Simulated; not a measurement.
# AlGaN2: from supercell energies to defect levels (Fe on the Al site)

These are results of DFT PBE, scalar-relativistic, plane waves, PAW, not measurements. Run with 420 eV cutoff, 2×2×2 k-mesh, shifted by half a step, Gaussian smearing of 0.01 eV, collinear spin.

Host crystal, relaxed:

```yaml
crystal:
  lattice:
    - [3.16827, 0.00000, 0.00000]
    - [0.00000, 3.16827, 0.00000]
    - [0.00000, 0.00000, 4.46314]
  atoms:
    - { symbol: Al, position: [0.50000, 0.50000, 0.50000] }
    - { symbol: Ga, position: [0.00000, 0.00000, 0.00000] }
    - { symbol: N, position: [0.50000, 0.00000, 0.73827] }
    - { symbol: N, position: [0.00000, 0.50000, 0.26173] }
```

The Fe on the Al site was set at (0.500, 0.500, 0.500) of the host cell, in a supercell of 32 sites (358 Å³), relaxed at fixed cell in each charge q. The host's Kohn–Sham gap is 2.65 eV and its static dielectric constant 9.6 (mean). For each charge: the supercell's free energy over the neutral one with q electrons exchanged at the valence band top, F(q) − F(0) + qE_v; the image-charge term; and the term that aligns the potential far from the defect with the host's.

| q | F(q) − F(0) + qE_v (eV) | image charge (eV) | alignment (eV) |
| --- | --- | --- | --- |
| +1 | -1.003 | 0.304 | 0.237 |
| 0 | 0.000 | 0.000 | 0.000 |
| -1 | 2.475 | 0.304 | -0.277 |

Add the terms and find the levels between neighbouring charges, ε(q/q′) = [A(q′) − A(q)]/(q − q′), with and without the two corrections.

A(q): -0.462 eV for +1, 0.000 eV for 0, 2.502 eV for -1.
| level | corrected (eV over E_v) | uncorrected (eV) |
| --- | --- | --- |
| (+1/0) | 0.46 | 1.00 |
| (0/-1) | 2.50 | 2.47 |

As a check, a point charge in a simple cubic cell of this volume has q²αe²/(2εL) = 0.298 q² eV (e² = 14.40 eV Å, α = 2.837, L = 7.10 Å); the shape of the real cell can change it somewhat. The term grows as q², so it pushes donor levels down and acceptor levels up. The program doubts the alignment for q = +1, -1, so levels beside it are uncertain by about that term.

Which of these charges is lowest with the Fermi level at the valence band top, at mid-gap and at the conduction band bottom?

The line A(q) + qE_F that lies lowest gives the charge: +1 at E_F = 0.00 eV, 0 at E_F = 1.32 eV, -1 at E_F = 2.65 eV. Without the alignment that the program doubts, the level (0/-1) would lie at 2.78 eV, outside the gap, so these runs don't decide whether the defect changes charge there. Charges beyond those computed could lie lower near the band edges.

The neutral defect forms at 3.79 eV with atoms taken from and returned to the elements. What are the formation energies at those three Fermi levels, and what share of sites would hold the defect at 1200 K with E_F at mid-gap, if the host still stood at that temperature?

E_f = E_f(0) + A(q) + qE_F = 3.32, 3.79, 3.64 eV. In the dilute limit the share is exp(−E_f/k_BT) = exp(−3.786/0.1034) = 1.3×10⁻¹⁶, leaving out degeneracy and vibrational entropy. Both elements stand at their elemental potentials, a limit that the host or competing compounds often put out of reach. The small cell and the narrow Kohn–Sham gap leave errors of tenths of an eV or more, which change the share by orders of magnitude.

Run times: 8 of the runs behind this took 1.9 to 40 s of wall time each (median 23 s), on 1 to 4 threads of Arm Neoverse N1 or Intel Xeon 6975P-C (Granite Rapids), where recorded. For example: PBE single point, 12 s on 4 threads; PBE relaxation (3 runs), 33 to 40 s each on 4 threads. Launch command of the longest: `dft run input.yaml --threads 4 --pin off --max-ram 6144MiB --backend cpu --events-out ev --progress --plain --runs-dir out`. The times give a sense of scale, and aren't a controlled comparison. Some machines were shared, and the program was a development build.
